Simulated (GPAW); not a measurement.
HgTe (Coloradoite):

```
Hg Te
1.0
     0.00000    3.21450    3.21450
     3.21450    0.00000    3.21450
     3.21450    3.21450    0.00000
Hg Te
1 1
Direct
  0.00000 0.00000 0.00000
  0.75000 0.75000 0.75000
```

```yaml
Program: GPAW 26.7.0
Task: relaxation of cell and atoms
Functional: PBE
Potentials_or_basis: GPAW PAW data sets (gpaw-data 1.2.1)
Cutoff: 600 eV
Basis: pw
k_mesh: 7 × 7 × 7
Occupations: fermi-dirac, width 0.05 eV
Spin: no spin polarisation
```

At the start: pressure 4.5 GPa; volume 33.22 Å³/atom.

Question: Where does the relaxation end?

Answer: Over 4 steps the energy falls by 45.2 meV/atom and the volume is 36.70 Å³/atom (+10.5 %); space group F-43m (No. 216, to 0.05 Å).

The path:
| step | energy change (eV) | largest force (eV/Å) | pressure (GPa) | volume (Å³) |
| --- | --- | --- | --- | --- |
| 1 | 0.0000 | 0.0000 | 4.51 | 66.43 |
| 2 | -0.0334 | 0.0000 | 3.44 | 67.78 |
| 3 | -0.0893 | 0.0000 | 0.40 | 72.67 |
| 4 | -0.0904 | 0.0000 | 0.05 | 73.39 |

Final structure:
```
CELL_PARAMETERS angstrom
0.00000 3.32308 3.32308
3.32308 0.00000 3.32308
3.32308 3.32308 0.00000
ATOMIC_POSITIONS crystal
Hg 0.00000 0.00000 0.00000
Te 0.75000 0.75000 0.75000
```

Caveat: the real-space grid changes only in steps as the cell moves.

The PBE cell relaxation behind this (2 atoms in its input) needed 39 s on one thread of Intel Xeon 6975P-C (Granite Rapids). The host was shared with other jobs.
